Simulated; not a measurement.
All numbers below come from DFT PBE, scalar-relativistic, plane waves, PAW. All cells share a 420 eV cutoff and Γ-centred k meshes spaced at most about 0.3 Å⁻¹ (about 0.25 or finer for metals, 2π included). Collinear spin in cells that started with moments and kept them past the coarse steps, no spin elsewhere.

Temperature and zero-point effects are left out. Lower structures may exist.

Question: Which of these relaxed structures of TiTeSe is the lowest in energy?
A.

```
CELL_PARAMETERS angstrom
3.98635 0.00000 0.00000
0.00000 3.98635 0.00000
0.00000 0.00000 4.85926
ATOMIC_POSITIONS crystal
Ti 0.00000 0.00000 0.00000
Te 0.50000 0.50000 0.00000
Se 0.00000 0.00000 0.50000
```

B.

```
CELL_PARAMETERS angstrom
4.27017 0.00000 0.00000
-2.13508 3.69808 0.00000
0.00000 0.00000 13.36375
ATOMIC_POSITIONS crystal
Ti 0.33333 0.66667 0.50000
Ti 0.66667 0.33333 0.50000
Te 0.00000 0.00000 0.36966
Te 0.00000 0.00000 0.63034
Se 0.00000 0.00000 0.08217
Se 0.00000 0.00000 0.91783
```

C.

```
CELL_PARAMETERS angstrom
3.64985 0.00000 0.00000
-1.82493 3.16087 0.00000
0.00000 0.00000 6.94129
ATOMIC_POSITIONS crystal
Ti 0.00000 0.00000 0.97937
Te 0.66667 0.33333 0.24619
Se 0.33333 0.66667 0.77444
```

D.

```
CELL_PARAMETERS angstrom
-2.66298 2.66298 10.49457
2.66298 -2.66298 10.49457
2.66298 2.66298 -10.49457
ATOMIC_POSITIONS crystal
Ti 0.20380 0.20380 0.00000
Ti 0.79620 0.79620 0.00000
Te 0.75000 0.25000 0.50000
Te 0.25000 0.75000 0.50000
Se 0.90060 0.90060 0.00000
Se 0.09940 0.09940 0.00000
```

Answer: C. It has Te and Se ordered on cadmium iodide sites, space group P3m1 (No. 156); the next, A, with space group P4/mmm (No. 123), lies 0.39 eV/atom higher. Largest moments: C no spin, A no spin, D no spin, B 0.9 μB. Counting Se or Te atoms around Ti (for each partner element, those within 1.25 times its shortest distance or 1.15 times the sum of covalent radii, where it is the nearest in units of that sum or under 1.3), the lowest and the next both have Ti 6.

Weakly bound directions are ill-defined at this level, which has no dispersion term (P3m1, I4/mmm, P6/mmm), and this can change margins and order among such cells. These runs have no spin–orbit coupling, which can matter for Te. Another magnetic order may lie lower. The P3m1 cell at 26.7 Å³/atom was relaxed from a Materials Project cell. Cells relaxed within their symmetry can be saddle points. Some types were kept out of the candidates beforehand, so the set may lack a known form.

Cost: 4 of the runs behind this (PBE cell relaxation; inputs of 3 to 6 atoms) took 69 s to 13 min of wall time each, on one thread of Arm Neoverse V1. Launch command: `dft run input.yaml --threads 1 --pin off --max-ram 2560MiB --backend cpu --events-out ev --progress --plain --runs-dir out`. The hosts were shared with other jobs. The program was a development build.
